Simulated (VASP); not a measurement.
## GaSe (strained database structure): one PBE single-point calculation in two programs

```xyz
4
Lattice="1.9743 1.1399 8.4417 -1.9743 1.1399 8.4417 0.0000 -2.2797 8.4417" Properties=species:S:1:pos:R:3 pbc="T T T"
Ga    0.0000    0.0000   24.0947
Ga    0.0000    0.0000    1.2221
Se    0.0000    0.0000    6.1324
Se    0.0000    0.0000   10.7425
```

The two codes use different PAW datasets and cutoffs. VASP's cell holds 38 valence electrons and the unnamed code's 58. The unnamed code's stress includes a Pulay correction; VASP's doesn't.

Cutoffs: 520 eV in VASP, 420 eV in the unnamed code. k meshes: 8×8×8 and 8×8×8.

```csv
,VASP,unnamed code
gap between bands v and c,0.38 eV,0.39 eV
least direct gap,0.41 eV,0.42 eV
pressure,-1.1 GPa,-1.2 GPa
largest force,0.22 eV/Å,0.19 eV/Å
```

Band v is the last that the valence electrons fill when counted band by band, and c is the next. Levels in eV from the top of v, the unnamed code:

| point | v−1 | v | c | c+1 |
| --- | --- | --- | --- | --- |
| Γ | -1.42 | -0.98 | 0.99 | 1.84 |
| T | -1.39 | -0.03 | 0.39 | 1.78 |
| H_2 | -1.99 | -1.80 | 2.30 | 2.78 |
| H_0 | -1.99 | -1.80 | 2.30 | 2.78 |
| L | -2.01 | -1.69 | 1.42 | 1.67 |
| S_0 | -2.00 | -1.78 | 2.31 | 2.76 |
| S_2 | -2.00 | -1.78 | 2.31 | 2.76 |
| F | -2.17 | -1.59 | 1.34 | 1.73 |

VASP:

```json
{"point": "Γ", "v−1": "-1.43", "v": "-0.99", "c": "0.97", "c+1": "1.83"}
{"point": "T", "v−1": "-1.39", "v": "-0.03", "c": "0.38", "c+1": "1.76"}
{"point": "H_2", "v−1": "-1.99", "v": "-1.80", "c": "2.30", "c+1": "2.78"}
{"point": "H_0", "v−1": "-1.99", "v": "-1.80", "c": "2.30", "c+1": "2.78"}
{"point": "L", "v−1": "-2.01", "v": "-1.68", "c": "1.42", "c+1": "1.66"}
{"point": "S_0", "v−1": "-1.99", "v": "-1.78", "c": "2.31", "c+1": "2.76"}
{"point": "S_2", "v−1": "-1.99", "v": "-1.78", "c": "2.31", "c+1": "2.76"}
{"point": "F", "v−1": "-2.17", "v": "-1.59", "c": "1.33", "c+1": "1.71"}
```

Forces (eV/Å), VASP:

```csv
atom,Fx,Fy,Fz
Ga,0.000,0.000,0.055
Ga,0.000,0.000,-0.056
Se,0.000,0.000,-0.217
Se,0.000,0.000,0.218
```

unnamed code:

| atom | Fx | Fy | Fz |
| --- | --- | --- | --- |
| Ga | 0.000 | 0.000 | 0.038 |
| Ga | 0.000 | 0.000 | -0.039 |
| Se | 0.000 | 0.000 | -0.194 |
| Se | 0.000 | 0.000 | 0.195 |

The PBE single point behind this (4 atoms in its input) took 17 min of wall time on one MPI rank of Intel Xeon Platinum 8488C. Command: `mpirun -np 1 vasp_std`. The host was shared with other jobs, which can slow a run.
